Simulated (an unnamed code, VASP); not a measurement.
**TaN, level by level in two programs**

```
Ta N
1.0
     0.00000    2.22597    2.22597
     2.22597    0.00000    2.22597
     2.22597    2.22597    0.00000
Ta N
1 1
Direct
  0.50000 0.50000 0.50000
  0.00000 0.00000 0.00000
```

The cell comes from a database or a generator and needn't be the stable form of this composition.

Single points on this cell with VASP 6.6.1 and the unnamed code. Each row is one pair of runs. Alike in all rows: spin: off; k mesh: 10 × 10 × 10; smearing: fermi-dirac, width 0.05 eV.

```csv
level,"VASP's potentials, cutoff","unnamed code's potentials, cutoff","gap on the k mesh at the Fermi level (eV), VASP","gap on the k mesh at the Fermi level (eV), the unnamed code","pressure (GPa), VASP","pressure (GPa), the unnamed code"
LDA,"VASP PAW LDA potentials, release 64 (Ta_pv, N), 520 eV","unnamed-code PAW, 420 eV",none,none,-21.3,-22.8
PBE,"VASP PAW PBE potentials, release 64 (Ta_pv, N), 520 eV","unnamed-code PAW, 420 eV",none,?,-6.8,?
r2SCAN,"VASP PAW PBE potentials, release 64 (Ta_pv, N), 520 eV","unnamed-code PAW, 500 eV",none,none,-10.6,-12.3
```

Task: Fill in what the unnamed code gave in row 2.

Result: gap on the k mesh at the Fermi level (eV): none; pressure (GPa): -7.5.

A gap of «none» marks a metal or a gap that the smearing closes.

Caveats: so large a pressure means that the cell lies far from this level's equilibrium, or that cutoff or potentials fall short (VASP); the PAW data sets were made with another functional, which shifts forces and pressure a little (VASP); the pressure holds a Pulay correction of +0.6 GPa for the finite cutoff (unnamed code); the PAW data sets come from PBE, with cores solved anew for the run's functional, which leaves a small shift of forces and pressure (unnamed code); the pressure holds a Pulay correction of +0.5 GPa for the finite cutoff (unnamed code).

Wall times: PBE single point in the unnamed code, 0.89 s on 2 threads; LDA single point in the unnamed code, 1.2 s on 2 threads; r2SCAN single point in the unnamed code, 1.9 s on 2 threads. They ran on various AMD EPYC, Arm Neoverse and Intel Xeon processors. The times give a sense of scale, and aren't a controlled comparison. The hosts were shared with other jobs. The unnamed code was a development build.
